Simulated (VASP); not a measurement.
Runs of VASP 6.6.1 on H4C. All rows change the cell; the cell of one of them follows. The structure is tetragonal, space group I-42m (No. 121). The conventional cell has a = 4.958 Å, b = 4.958 Å, c = 4.735 Å, α = 90.00°, β = 90.00°, γ = 90.00°. H (site symmetry m) has 1 C at 1.07 Å as nearest neighbours. C (site symmetry -42m) has 4 H at 1.07 Å as nearest neighbours. The cell comes from a database or a generator and needn't be the stable form of this composition.

| cell | gap on the mesh (eV) | pressure (GPa) | largest force (eV/Å) |
| --- | --- | --- | --- |
| strain -0.0450 x Voigt [0, 1, 0, 0, 0, 0], atoms carried along | (c) | 2.7 | 0.83 |
| strain +0.0450 x Voigt [0, 1, 0, 0, 0, 0], atoms carried along | 7.46 | -1.6 | 0.35 |
| strain -0.0150 x Voigt [0, 1, 0, 0, 0, 0], atoms carried along | 7.67 | 1.1 | (b) |
| strain -0.0300 x Voigt [0, 1, 0, 0, 0, 0], atoms carried along | (a) | 1.9 | 0.63 |

Alike in all rows: task single point; level PBE+D3(BJ); potentials or basis VASP PAW PBE potentials, release 64 (H, C); no spin polarisation; k mesh 6 × 6 × 6; cutoff (eV) 520; smearing gaussian 0.05 eV.

Q: Estimate the missing entries.

A: (a) 7.65; (b) 0.43; (c) 7.63.

A k mesh can miss the band edges.

Cost: 4 timed runs behind this (PBE+D3(BJ) single point; inputs of 5 atoms) took 22 to 25 s of wall time each, on one MPI rank of AMD EPYC 7R43 (Zen 3). Launch command: `mpirun -np 1 vasp_std > vasp.out`. The hosts were shared with other jobs.
